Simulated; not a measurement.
Starting structure of a cell relaxation (symmetry kept):

```cif
data_structure
_symmetry_space_group_name_H-M 'R3m:H'
_symmetry_Int_Tables_number 160
_cell_length_a 3.7298
_cell_length_b 3.7298
_cell_length_c 21.1220
_cell_angle_alpha 90.000
_cell_angle_beta 90.000
_cell_angle_gamma 120.000
_cell_volume 254.46
loop_
_atom_site_label
_atom_site_type_symbol
_atom_site_symmetry_multiplicity
_atom_site_Wyckoff_symbol
_atom_site_fract_x
_atom_site_fract_y
_atom_site_fract_z
_atom_site_occupancy
Cr1 Cr 3 a 0.00000 0.00000 0.00473 1
Ag1 Ag 3 a 0.66667 0.33333 0.18695 1
Se1 Se 3 a 0.66667 0.33333 0.06718 1
Se2 Se 3 a 0.00000 0.00000 0.27080 1
```

Level of theory: DFT r2SCAN, scalar-relativistic, plane waves, PAW.

Plane waves to 500 eV, a k mesh through Γ of 12×12×12 on the computed 4-atom cell and Gaussian smearing (0.02 eV); collinear spin from starting moments 3.23 0 -0.12 0 μB.

**Question.** What does it relax to?

**Answer.** The volume falls by 0.02 Å³/atom to 21.18 Å³/atom, and the energy changes by under 0.1 meV/atom. The cell ends with a moment of 3.00 μB (only this magnetic start was tried). Final structure:
```cif
data_structure
_symmetry_space_group_name_H-M 'P 1'
_symmetry_Int_Tables_number 1
_cell_length_a 7.3588
_cell_length_b 7.3588
_cell_length_c 7.3588
_cell_angle_alpha 29.352
_cell_angle_beta 29.352
_cell_angle_gamma 29.352
_cell_volume 84.73
loop_
_atom_site_label
_atom_site_type_symbol
_atom_site_fract_x
_atom_site_fract_y
_atom_site_fract_z
_atom_site_occupancy
Cr1 Cr 0.99523 0.99523 0.99523 1
Ag1 Ag 0.14630 0.14630 0.14630 1
Se1 Se 0.26617 0.26617 0.26617 1
Se2 Se 0.72930 0.72930 0.72930 1
```

The state reached may not be the lowest one. The cell holds one magnetic atom, so it can only be ferromagnetic; an antiferromagnetic order may lie lower.

Cost: a run of the r2SCAN cell relaxation behind this (4 atoms in its input) took 26 min (wall time) on one thread of Arm Neoverse V1, with a peak memory of 1.5 GiB. Command: `dft run input.yaml --threads 1 --pin off --max-ram 2560MiB --backend cpu --events-out ev --progress --plain --runs-dir out`. The host was shared with other jobs. The program was a development build.
